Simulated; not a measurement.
# W: grain boundaries

This session works out the energy and extra width of a symmetric tilt boundary, starting from W.

Computed with an electronic-structure code (DFT PBE, scalar-relativistic, plane waves, PAW, unless a step's input says otherwise).

2 further runs of the same task are left out: 1 that didn't finish, 1 set aside as unsound or not needed.

## 1. Starting point

Symmetry: Im-3m, No. 229, cubic system. The conventional cell has a = 3.184 Å, b = 3.184 Å, c = 3.184 Å, α = 90.00°, β = 90.00°, γ = 90.00°. Around W (site symmetry m-3m) lie 8 W at 2.76 Å.

Structure file:

```
W
1.0
    -1.59178    1.59178    1.59178
     1.59178   -1.59178    1.59178
     1.59178    1.59178   -1.59178
W
1
Direct
  0.00000 0.00000 0.00000
```

This cell was relaxed beforehand with the same method: volume 16.13 Å³/atom, gap on the mesh none (metal).

## 2. The bulk in the plane's own cell

The same crystal, re-cut so that c stands normal to the (211) plane; its mesh matches that of the cells to come, so errors of the mesh cancel.

input.yaml

```yaml
crystal:
  lattice:
    - [2.7570398384, 0.0, 0.0]
    - [0.0, 4.5022272031, 0.0]
    - [0.0, 0.0, 7.7980862631]
  atoms:
    - { symbol: W, position: [0.0, 0.0, 0.0] }
    - { symbol: W, position: [0.6666666667, 0.5, 0.1666666667] }
    - { symbol: W, position: [1.0, 0.5, 0.5] }
    - { symbol: W, position: [0.6666666667, 0.0, 0.6666666667] }
    - { symbol: W, position: [0.3333333333, 0.0, 0.3333333333] }
    - { symbol: W, position: [0.3333333333, 0.5, 0.8333333333] }
basis:
  ecutwfc: 420
kpoints:
  mp_grid: { grid: [12, 8, 6] }
hamiltonian:
  xc: pbe
scf:
  occupations: { method: gaussian, width: 0.1 }
output:
  forces: true
  stress: true
  eigenvalues: true
```

Run with:

```sh
> dft run input.yaml --threads 4 --pin off --max-ram 11264MiB --backend cpu --events-out ev --progress --plain --runs-dir out
```

What it wrote, shortened:

```text
Warning: RAYON_NUM_THREADS=4 ignored (pool sized by the plan → 4); use --threads N
[...]
Pseudopotentials: kind: paw
Pseudopotential: W, paw, valence charge 14, recommended cutoff 420 eV (normal), W.paw
Functional definition: PBE
[...]
Crystal: 6 atoms, lattice volume = 96.796 Å³
Basis set: ecut = 420 eV, 1893 PW (Γ), exchange–correlation on 40×64×108 points (8 copies of the dense FFT grid, shifted against one another)
Bands: 51, of which v1, the nominal top of the filled ones, is band 42 counted from 1 (41 counted from 0)
Symmetry: 24 space group operations
Space group: Im-3m (ITA 229), of the structure as read, at distance tolerance 4.6e-5 Å
k-points: 190 of 576
[...]
SCF converged after 6 iterations
Free energy (F): -62308.949211 eV
[...]
E sigma→0 (E₀):  -62308.942204 eV
Entropy (-TS):   -0.014015 eV (-2.336 meV/atom)
Fermi energy:    22.175269 eV
[...]
--- Forces (eV/Å), atoms counted from 1 ---
  atom   1  W     -0.00000000    -0.00000000    -0.00000000
  atom   2  W     -0.00000000    -0.00000000    -0.00000000
  atom   3  W      0.00000000    -0.00000000    -0.00000000
  atom   4  W     -0.00000000    -0.00000000    -0.00000000
  atom   5  W     -0.00000000    -0.00000000    -0.00000000
  atom   6  W      0.00000000    -0.00000000    -0.00000000
[...]
--- Stress (GPa, compression-positive) ---
       -0.362423      -0.000000       0.072521
        0.000000       0.156475      -0.000000
        0.072521      -0.000000       0.336830
  P = ⅓ Tr σ = 0.0436 GPa (0.436 kbar)
--- Band table (eV; the first three rows and the last of 190) ---
[...]
```

Run time: 11 s. Hardware: 4 threads of Arm Neoverse V1, shared host; peak memory 0.85 GiB.

## 3. The Σ3 (211) boundary, mirror on a plane, shift [0, 0]

One grain is mirrored in the boundary plane and shifted (fractions of the plane's cell), atoms that come too close are joined, and the cell holds two boundaries. Atoms and the cell's height relax; energies count from the bulk on a matched mesh, -10384.8237 eV an atom.

The cell holds 12 W: a = 2.757 Å, b = 4.502 Å, c = 15.896 Å, α = 90.00°, β = 90.00°, γ = 90.00°.

## 4. Relaxing it

input.yaml

```yaml
crystal:
  lattice:
    - [2.7570398384, 0.0, 0.0]
    - [0.0, 4.5022272031, 0.0]
    - [0.0, 0.0, 15.8961725261]
  atoms:
    - { symbol: W, position: [0.0, 0.0, 0.0] }
    - { symbol: W, position: [0.6666666667, 0.5, 0.0817606277] }
    - { symbol: W, position: [1.0, 0.5, 0.2452818831] }
    - { symbol: W, position: [0.6666666667, 0.0, 0.3270425108] }
    - { symbol: W, position: [0.3333333333, 0.0, 0.1635212554] }
    - { symbol: W, position: [0.3333333333, 0.5, 0.4088031385] }
    - { symbol: W, position: [0.6666666667, 0.5, 0.9088031385] }
    - { symbol: W, position: [1.0, 0.5, 0.7452818831] }
    - { symbol: W, position: [0.6666666667, 0.0, 0.6635212554] }
    - { symbol: W, position: [0.3333333333, 0.0, 0.8270425108] }
    - { symbol: W, position: [0.3333333333, 0.5, 0.5817606277] }
    - { symbol: W, position: [0.0, 0.0, 0.5] }
basis:
  ecutwfc: 420
kpoints:
  mp_grid: { grid: [12, 8, 3] }
hamiltonian:
  xc: pbe
scf:
  occupations: { method: gaussian, width: 0.1 }
output:
  forces: true
  stress: true
  eigenvalues: true
  populations: true
  write_density: true
  write_potential: true
  elf: true
  volumetric_format: npy
relax:
  adjacent_minimum: "off"
  f_tol: 0.02
  max_steps: 60
  cell: { fix: [a, b, alpha, beta, gamma], stress_tol: 0.1 }
```

Run with:

```sh
> dft run input.yaml --threads 4 --pin off --max-ram 11264MiB --backend cpu --events-out ev --progress --plain --runs-dir out
```

What it wrote, shortened:

```text
Warning: RAYON_NUM_THREADS=4 ignored (pool sized by the plan → 4); use --threads N
[...]
[... 3 set-up lines as earlier in the session ...]
[...]
Crystal: 12 atoms, lattice volume = 197.316 Å³
Basis set: ecut = 420 eV, 3855 PW (Γ), exchange–correlation on 40×64×216 points (8 copies of the dense FFT grid, shifted against one another)
[...]
relax step   5: F+E_penalty+E_count = -124616.76621348 eV  Δ(F+E_penalty+E_count) = -4.319e-4 eV  max|allowed force component| = 9.068e-3 eV/Å  Δτ_max = 0.0048 Å  P = -1.808 GPa  Ω = 196.029 Å³  energy of the carried Pulay correction = +5.625e-4 eV  fix = [a, b, alpha, beta, gamma]  [...]
SCF iter   3: F=—  HF=-124616.765686 eV  |F-HF|=—  |Δ(HF+E_count)|=   1.31e-8  Δρ=2.28e-6  dr2=6.04e-9  ethr=2.86e-11  ⟨swp⟩=2.7  Hψ=13090  notcnv=0
```

## 5. The output, continued: symmetric tilt boundary Sigma 3 (2 1 1), mirror on a plane, shift [0, 0]

The log, continued:

```text
SCF iter   4: F=—  HF=-124616.765686 eV  |F-HF|=—  |Δ(HF+E_count)|=  1.31e-10  Δρ=4.07e-7  dr2=6.94e-10  ethr=3.60e-12  ⟨swp⟩=2.0  Hψ=9153  notcnv=0
SCF iter   5: F=-124616.765686 eV  HF=-124616.765686 eV  |F-HF|=1.60e-10  |Δ(HF+E_count)|=  1.31e-10  Δρ=1.72e-7  dr2=1.77e-10  ethr=1.00e-12  ⟨swp⟩=7.8  Hψ=32241  notcnv=0
SCF 6 converged in 5 iterations: F = -124616.765686 eV  dr2 = 1.77e-10
relax step   6: F+E_penalty+E_count = -124616.76568635 eV  Δ(F+E_penalty+E_count) = +5.271e-4 eV  max|allowed force component| = 9.081e-3 eV/Å  Δτ_max = 0.0000 Å  P = -1.808 GPa  Ω = 196.029 Å³  fix = [a, b, alpha, beta, gamma]  reactions: a -2.880, b -2.585 GPa  stress off target by 4.22e-2 GPa on what of the cell is left free  SCF on the basis re-selected at this cell (its energy is not comparable with the rows above)  (5 SCF iters)
basis re-selected at this cell: Δ(F+E_penalty+E_count) = +5.271e-4 eV, ΔP = +0.000 GPa vs the last step (what re-selecting the basis moved, of the pressure what is left beyond the Pulay correction that the steps carried, after the strain that the cell walked since its last selection, with what the two solves' SCF thresholds leave and, on support functions, any second-order correction that the steps lacked; it is no measure of the basis error at this ecutwfc). This SCF's stress stands 4.22e-2 GPa from its target on what of the cell is left free (relax.cell.stress_tol is 1.00e-1 GPa) and its largest allowed force component is 9.08e-3 eV/Å (relax.f_tol is 2.00e-2 eV/Å): within both
SCF converged after 5 iterations
Free energy (F): -124616.765686 eV
Harris-Foulkes:  -124616.765686 eV  (|F-HF|=1.60e-10)
Internal energy: -124616.734456 eV  (E = F + TS)
E sigma→0 (E₀):  -124616.750071 eV
Entropy (-TS):   -0.031230 eV (-2.602 meV/atom)
Fermi energy:    21.734113 eV
--- Per-component energies (eV) ---
  E_band       = -1097.700103
  E_kinetic    = 5389.838792
  E_local      = -7488.695632  (includes V_loc(G=0)·N_el)
  E_nonlocal   = 5.121113
  E_hartree    = 2677.641604
  E_xc         = -3199.785143
  E_vxc        = -2860.904980  (∫ρ·V_xc dr)
  E_paw        = -102748.734503  (= ΣΔE_a)
  E_vpaw       = -1498.341948  (= ΣTr[D̂ρ^β])
  E_aug_tail   = -0.000737  (compensation charges beyond the density's cutoff)
  E_ewald      = -19252.119950
  E_smearing   = -0.031230  (= −TS)
  E_closure    = 0.000000  (closes the sum)
  Σ components = -124616.765686   (vs F -124616.765686, Δ=0.00e0)
--- Forces (eV/Å), atoms counted from 1 ---
  atom   1  W      0.00273609     0.00000000     0.00017490
  atom   2  W     -0.00107427     0.00000000     0.00908072
  atom   3  W     -0.00075127     0.00000000    -0.00111817
  atom   4  W     -0.00097605     0.00000000    -0.00249610
  atom   5  W      0.00074894     0.00000000     0.00199240
  atom   6  W      0.00084553     0.00000000    -0.00763376
  atom   7  W     -0.00084553     0.00000000    -0.00763376
  atom   8  W      0.00075127     0.00000000    -0.00111817
  atom   9  W     -0.00074894     0.00000000     0.00199240
  atom  10  W      0.00097605     0.00000000    -0.00249610
  atom  11  W      0.00107427     0.00000000     0.00908072
  atom  12  W     -0.00273609     0.00000000     0.00017490
  max |Σ_I F_I| component: 1.01e-8 eV/Å
--- Stress (GPa, compression-positive) ---
       -2.879829       0.000000       0.000000
        0.000000      -2.585387       0.000000
        0.000000       0.000000       0.042170
  P = ⅓ Tr σ = -1.8077 GPa (-18.077 kbar)
--- Band table (eV; the first three rows and the last of 70) ---
  k-point 0: bands = ["-52.2619", "-52.2467", "-52.2331", "-52.2026", "-52.1799", "-52.1617", "-52.1443", "-52.1422", "-52.1110", "-52.1088", "-52.0963", "-52.0932", "-17.0887", "-17.0286", "-16.9343", "-16.8735", "-16.8580", "-16.7380", "-16.7328", "-16.7297", "-16.6953", "-16.6073", "-16.5834", "-16.4220", "-16.4034", "-16.3861", "-16.3791", "-16.2618", "-16.1629", "-16.1289", "-16.1143", "-16.0831", "-16.0602", "-16.0457", "-16.0304", "-16.0198", "-16.0126", "-15.9841", "-15.9716", "-15.9562", "-15.9434", "-15.9357", "-15.9355", "-15.9261", "-15.9070", "-15.8956", "-15.8954", "-15.8608", "12.4028", "13.2268", "13.4150", "15.4182", "15.4923", "15.7865", "16.5138", "16.7526", "17.1400", "17.2554", "17.5261", "17.6687", "18.2462", "18.2550", "18.6006", "18.6491", "18.7385", "19.1586", "19.2119", "19.2254", "19.2276", "19.2766", "19.3787", "19.4653", "19.6084", "19.6518", "19.8263", "19.8830", "20.2674", "20.3656", "20.4144", "20.4423", "20.8053", "20.9529", "20.9673", "20.9888", "21.4313", "22.1674", "22.5258", "22.8981", "23.0496", "23.3414", "23.4185", "23.4329", "23.5328", "23.5720", "23.6701", "23.7069", "23.8148", "24.1604", "24.1837", "24.2293", "24.4584"]
  k-point 1: bands = ["-52.2595", "-52.2529", "-52.2242", "-52.2106", "-52.1737", "-52.1653", "-52.1435", "-52.1425", "-52.1106", "-52.1096", "-52.0953", "-52.0938", "-17.0787", "-17.0515", "-16.8937", "-16.8631", "-16.8209", "-16.8144", "-16.8138", "-16.7357", "-16.6112", "-16.6099", "-16.5070", "-16.4977", "-16.4448", "-16.3273", "-16.2999", "-16.2733", "-16.2680", "-16.2139", "-16.0562", "-16.0461", "-16.0439", "-16.0370", "-16.0292", "-16.0058", "-16.0016", "-15.9923", "-15.9861", "-15.9564", "-15.9498", "-15.9253", "-15.9225", "-15.9191", "-15.9060", "-15.9014", "-15.9007", "-15.8871", "12.5092", "12.8185", "13.9670", "14.6943", "15.8861", "16.1769", "16.1785", "16.7706", "17.1247", "17.4496", "17.4511", "17.5919", "18.2465", "18.2511", "18.6655", "18.7185", "18.8018", "18.8683", "18.9226", "18.9863", "19.4714", "19.5161", "19.5298", "19.6174", "19.6778", "19.7572", "19.8171", "19.8337", "19.9937", "20.3117", "20.3997", "20.4367", "20.6233", "20.7591", "21.0242", "21.2362", "21.6529", "22.2522", "22.5160", "22.9421", "23.0329", "23.0842", "23.2897", "23.3951", "23.6038", "23.6432", "23.6678", "23.7971", "23.8923", "24.0994", "24.1688", "24.2431", "24.2976"]
  k-point 2: bands = ["-52.2576", "-52.2426", "-52.2302", "-52.2013", "-52.1780", "-52.1614", "-52.1476", "-52.1458", "-52.1132", "-52.1119", "-52.0972", "-52.0951", "-17.0492", "-17.0001", "-16.9344", "-16.8995", "-16.8933", "-16.8526", "-16.8281", "-16.6450", "-16.6381", "-16.5884", "-16.5589", "-16.3949", "-16.3747", "-16.3727", "-16.3405", "-16.2501", "-16.1692", "-16.1648", "-16.1572", "-16.1042", "-16.0552", "-16.0413", "-16.0162", "-16.0121", "-16.0101", "-15.9875", "-15.9821", "-15.9711", "-15.9484", "-15.9294", "-15.9280", "-15.9204", "-15.9041", "-15.9010", "-15.9007", "-15.8686", "12.5874", "13.3871", "13.5702", "15.4146", "15.4773", "15.8001", "16.5326", "16.7619", "16.8130", "16.9167", "17.3636", "17.5343", "18.2729", "18.3183", "18.6168", "18.6735", "18.7916", "18.8388", "18.8405", "19.1484", "19.2613", "19.5767", "19.6951", "19.7550", "19.7925", "19.9811", "20.0340", "20.0581", "20.2434", "20.3065", "20.3683", "20.4392", "20.6543", "20.6641", "20.8783", "20.9866", "21.6019", "21.9838", "22.1492", "23.0191", "23.2220", "23.3339", "23.4779", "23.4955", "23.5118", "23.6261", "23.6277", "23.7163", "23.8371", "24.0674", "24.1180", "24.1389", "24.2640"]
  k-point 69: bands = ["-52.1568", "-52.1546", "-52.1358", "-52.1333", "-52.1322", "-52.1315", "-52.1122", "-52.1101", "-52.0802", "-52.0769", "-52.0533", "-52.0510", "-17.0939", "-17.0817", "-17.0674", "-17.0663", "-16.9588", "-16.9460", "-16.9374", "-16.9117", "-16.8783", "-16.8719", "-16.8642", "-16.8592", "-16.6560", "-16.6159", "-16.5967", "-16.5650", "-16.4993", "-16.4580", "-16.4438", "-16.4074", "-16.3440", "-16.3287", "-16.3282", "-16.3252", "-16.2650", "-16.2508", "-16.2507", "-16.2466", "-16.1382", "-16.1211", "-16.0871", "-16.0834", "-15.9640", "-15.9351", "-15.9223", "-15.8789", "15.8951", "15.9143", "16.1037", "16.1297", "16.9325", "16.9957", "17.2001", "17.2672", "17.4286", "17.5393", "17.5513", "17.5855", "18.2176", "18.2685", "18.2986", "18.3561", "18.5152", "18.5574", "18.5828", "18.7293", "18.8516", "18.9913", "19.2576", "19.4080", "19.5088", "19.6148", "19.9951", "20.0057", "20.3293", "20.5304", "20.6079", "20.9777", "21.1844", "21.5017", "21.5042", "21.6613", "21.7262", "22.3020", "22.4857", "22.6903", "22.7166", "22.7745", "23.1004", "23.2805", "23.9228", "23.9609", "24.0484", "24.1082", "24.8458", "24.8686", "24.9020", "24.9483", "25.7029"]
--- Relaxed structure (5 steps of the walk, 4 accepted, 1 SCFs on fresh bases) ---
  F+E_penalty+E_count = -124616.76568635 eV   max|allowed force component| = 9.081e-3 eV/Å   (the final SCF, on the basis selected at the relaxed cell)
  cell:  # Å, volume = 196.0294 Å³
    - [2.7570398384, -5.777468821439151e-209, -1.531348423355839e-208]
    - [-9.434567078305531e-209, 4.5022272031, -1.4795280859541164e-81]
    - [-8.829244465818976e-208, -5.223822044196991e-81, 15.792495680212188]
  atoms:
    - { symbol: W, position: [0.005321777670926414, -7.700009612014592e-19, -0.003928672919133031] }
    - { symbol: W, position: [0.6662607001717916, 0.5, 0.08332231427441174] }
    - { symbol: W, position: [1.0002388394753527, 0.5, 0.2460716168391977] }
    - { symbol: W, position: [0.6645824974243596, 2.1998211108655904e-19, 0.328164896103482] }
    - { symbol: W, position: [0.3358237832917725, 8.880803303046399e-20, 0.16397436874913646] }
    - { symbol: W, position: [0.3341823238379507, 0.5, 0.40880489245290536] }
    - { symbol: W, position: [0.6658176761620493, 0.5, 0.9088048924529053] }
    - { symbol: W, position: [0.9997611605246474, 0.5, 0.7460716168391978] }
    - { symbol: W, position: [0.6641762167082275, 8.880803303046399e-20, 0.6639743687491364] }
    - { symbol: W, position: [0.3354175025756404, 2.1998211108655904e-19, 0.8281648961034822] }
    - { symbol: W, position: [0.3337392998282084, 0.5, 0.5833223142744117] }
    - { symbol: W, position: [-0.005321777670926414, -7.700009612014592e-19, 0.496071327080867] }
--- Löwdin populations: 12 sites ---
  site symbol       q [e]
     0      W     13.8472
     1      W     13.8832
     2      W     13.8309
     3      W     13.8538
     4      W     13.8537
     5      W     13.8830
     6      W     13.8830
     7      W     13.8309
     8      W     13.8537
     9      W     13.8538
    10      W     13.8832
    11      W     13.8472
  spilling = 0.010097 (of n_electrons = 168.000000)
```

Wall time 5.1 min (4 threads of Arm Neoverse V1, shared host); peak memory 1.3 GiB.

Relaxation path:

```
step  energy from step 1 (eV/cell)  largest force component (eV/Å)  pressure (GPa)  volume (Å³)
   1                        0.0000                          0.9135           -3.44       197.32
  2x                        0.5348                          2.4963            5.13       192.40
   3                       -0.0910                          0.0613           -1.84       196.03
   4                       -0.0915                          0.0474           -1.82       196.06
   5                       -0.0919                          0.0091           -1.81       196.03
   6                       -0.0914                          0.0091           -1.81       196.03
```

Step 1 is the start. Step 6 repeats the geometry before on a plane-wave basis chosen anew for that cell, so the energy can jump there without any move; the table keeps such jumps. 1 step was tried and not accepted (marked x).

| input's cell | before | after | change |
| --- | --- | --- | --- |
| a (Å) | 2.757 | 2.757 | -0.0 % |
| b (Å) | 4.502 | 4.502 | -0.0 % |
| c (Å) | 15.896 | 15.792 | -0.7 % |
| volume (Å³/atom) | 16.44 | 16.34 | -0.7 % |

The largest move, 0.06 Å, apart from the change of the cell, is shared by several atoms, W12 among them.

Site by site:

```
atom  Löwdin electrons
  W1             13.85
  W2             13.88
  W3             13.83
  W4             13.85
  W5             13.85
  W6             13.88
  W7             13.88
  W8             13.83
  W9             13.85
 W10             13.85
 W11             13.88
 W12             13.85
```

The Löwdin counts miss 1.70 of the 168 electrons, which the atomic orbitals do not span, so they are no charges.

Density in a lattice plane of the grid's cell (edges 2.76 and 15.79 Å, at 0.000 of the third edge), which holds W.

Values in e/Å³, 12 rows by 6 columns:
```
0.38 0.38 0.33 0.27 0.25 0.30
0.98 4.76 4.16 5.06 1.14 0.41
0.26 0.31 0.41 0.43 0.36 0.29
0.98 0.41 1.15 5.08 4.12 4.76
0.33 0.27 0.25 0.28 0.37 0.38
3.95 4.76 1.06 0.41 1.20 4.87
0.37 0.29 0.25 0.27 0.33 0.38
0.97 0.41 1.13 5.02 4.16 4.73
0.26 0.29 0.37 0.43 0.41 0.31
0.99 4.77 3.98 5.10 1.17 0.42
0.34 0.38 0.37 0.29 0.25 0.27
3.68 4.93 1.23 0.41 1.09 4.83
```
Columns run along the first of these edges and rows up along the second, over one cell in 6 and 12 even steps from the bottom left corner. Atoms in the plane (fractional): W at (0.01, 1.00), W at (0.66, 0.33), W at (0.34, 0.16), W at (0.66, 0.66), W at (0.34, 0.83), W at (0.99, 0.50).

ELF in the same plane.

Values, 12 rows by 6 columns:
```
0.30 0.33 0.36 0.37 0.36 0.29
0.39 0.65 0.05 0.69 0.42 0.36
0.37 0.28 0.32 0.37 0.37 0.37
0.39 0.36 0.43 0.68 0.04 0.65
0.36 0.37 0.36 0.28 0.32 0.36
0.04 0.67 0.40 0.39 0.43 0.62
0.29 0.29 0.37 0.38 0.37 0.34
0.39 0.36 0.42 0.68 0.08 0.65
0.37 0.37 0.37 0.37 0.30 0.28
0.39 0.65 0.04 0.68 0.43 0.36
0.35 0.35 0.31 0.28 0.35 0.37
0.00 0.61 0.44 0.39 0.41 0.66
```
Columns run along the first of these edges and rows up along the second, over one cell in 6 and 12 even steps from the bottom left corner. Atoms in the plane (fractional): W at (0.01, 1.00), W at (0.66, 0.33), W at (0.34, 0.16), W at (0.66, 0.66), W at (0.34, 0.83), W at (0.99, 0.50).

Both are smooth fields of the valence electrons: close to the nuclei they are not physical.

The highest ELF values outside the cores: 0.57 between the atoms, 1.6 Å from W.

## 6. The same system, input altered

input.yaml

```yaml
crystal:
  lattice:
    - [2.7570398384, 0.0, 0.0]
    - [0.0, 4.5022272031, 0.0]
    - [0.0, 0.0, 15.7924956802]
  atoms:
    - { symbol: W, position: [0.0053217777, 0.0, -0.0039286729] }
    - { symbol: W, position: [0.6662607002, 0.5, 0.0833223143] }
    - { symbol: W, position: [1.0002388395, 0.5, 0.2460716168] }
    - { symbol: W, position: [0.6645824974, 0.0, 0.3281648961] }
    - { symbol: W, position: [0.3358237833, 0.0, 0.1639743687] }
    - { symbol: W, position: [0.3341823238, 0.5, 0.4088048925] }
    - { symbol: W, position: [0.6658176762, 0.5, 0.9088048925] }
    - { symbol: W, position: [0.9997611605, 0.5, 0.7460716168] }
    - { symbol: W, position: [0.6641762167, 0.0, 0.6639743687] }
    - { symbol: W, position: [0.3354175026, 0.0, 0.8281648961] }
    - { symbol: W, position: [0.3337392998, 0.5, 0.5833223143] }
    - { symbol: W, position: [-0.0053217777, 0.0, 0.4960713271] }
basis:
  ecutwfc: 420
kpoints:
  mp_grid: { grid: [12, 8, 3] }
hamiltonian:
  xc: lda+u
scf:
  occupations: { method: gaussian, width: 0.1 }
  max_iter: 100
output:
  forces: true
  eigenvalues: true
  stress: true
```

Run with:

```sh
> dft run input.yaml --threads 4 --pin off --max-ram 11264MiB --backend cpu --events-out ev --progress --plain --runs-dir out
```

What it wrote:

```text
Error: YAML parse error: error: line 24 column 7: hamiltonian.xc: unknown variant `lda+u`, expected one of `lda`, `lda-pw`, `pw92`, `pbe`, `pbesol`, `rpbe`, `revpbe`, `blyp`, `pbe0`, `revpbe0`, `b3lyp`, `b3lyp5`, `hse06`, `wpbeh`, `hiss`, `lc_wpbe`, `cam_b3lyp`, `hf`, `r2scan`, `r2scanh`, `r2scan0`, `r2scan50`
  --> <input>:24:7
   |
22 |   mp_grid: { grid: [12, 8, 3] }
23 | hamiltonian:
24 |   xc: lda+u
   |       ^ hamiltonian.xc: unknown variant `lda+u`, expected one of `lda`, `lda-pw`, `pw92`, `pbe`, `pbesol`, `rpbe`, `revpbe`, `blyp`, `pbe0`, `revpbe0`, `b3lyp`, `b3lyp5`, `hse06`, `wpbeh`, `hiss`, `lc_wpbe`, `cam_b3lyp`, `hf`, `r2scan`, `r2scanh`, `r2scan0`, `r2scan50`
25 | scf:
26 |   occupations: { method: gaussian, width: 0.1 }
   |
```

Wall time 0.03 s (4 threads of Arm Neoverse V1, shared host); peak memory 0.021 GiB.

## 7. Reading the log

The program refused the input before any cycle. The line that matters: «line 24 column 7: hamiltonian.xc: unknown variant `lda+u`, expected one of `lda`, `lda-pw`, `pw92`, `pbe`, `pbesol`, `rpbe`, `revpbe`, `blyp`, ...»

Look at the input: hamiltonian.xc is lda+u. The functional or method isn't one that the program knows by that name.

The cure: set hamiltonian.xc to pbe. Any name on the list would pass the check; a listed functional of a like name need not be the same functional.

Read-outs of the relaxation:

* boundary energy (mJ/m²): 732
* excess width (Å): 0.10
* gap on the mesh (eV): 0

## 8. The Σ3 (211) boundary, mirror between planes, shift [0.5, 0]

It is made as the one before and holds 12 W.

The cell holds 12 W: a = 2.757 Å, b = 4.502 Å, c = 15.896 Å, α = 90.00°, β = 90.00°, γ = 90.00°.

(Part 1 of 2 ends here.)
